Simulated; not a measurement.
LuH₃O₃: field gradients at two levels of theory

Cell: a computed structure from the Materials Project (it need not be an observed phase).

```cif
data_LuH3O3
_symmetry_space_group_name_H-M 'P6_3/m'
_symmetry_Int_Tables_number 176
_cell_length_a 6.2256
_cell_length_b 6.2256
_cell_length_c 3.4634
_cell_angle_alpha 90.000
_cell_angle_beta 90.000
_cell_angle_gamma 120.000
loop_
_atom_site_label
_atom_site_type_symbol
_atom_site_symmetry_multiplicity
_atom_site_Wyckoff_symbol
_atom_site_fract_x
_atom_site_fract_y
_atom_site_fract_z
Lu Lu 2 c 0.6667 0.3333 0.7500
H H 6 h 0.8612 0.7229 0.2500
O O 6 h 0.9151 0.6010 0.2500
```

One atom of each set is listed.

First run. Method: Kohn–Sham DFT, PBE, plane waves and PAW, scalar-relativistic, 420 eV cutoff, Γ-centred 5×5×7 k-points, Fermi–Dirac smearing 0.02 eV.

```tsv
site	V_zz (10²¹ V/m²)	η
Lu	-10.73	0.00
H	4.29	0.01
O	12.11	0.06
```

Second run. The same atoms and settings, except that spin–orbit coupling is included (fully relativistic PAW files).

**Question.** Given the first result, estimate the second.

**Answer.** 

```csv
site,V_zz,η,change of V_zz
Lu,-10.85,0.00,-0.12
H,4.29,0.01,0.00
O,12.10,0.06,-0.01
```

The largest change of V_zz is on Lu, from -10.73 to -10.85. In per cent, |V_zz| changes by +1 on Lu, 0 on H, 0 on O (all sites that start above 0.5).

Timing: of two timed runs behind this (inputs of 14 atoms), the shorter took 16 s of wall time and the longer 2.1 min, on one thread of Arm Neoverse V2. Launch command: `dft run input.yaml --threads 1 --pin off --max-ram 2560MiB --backend cpu --events-out ev --progress --plain --runs-dir out`. The hosts were shared, and the program was a development build.
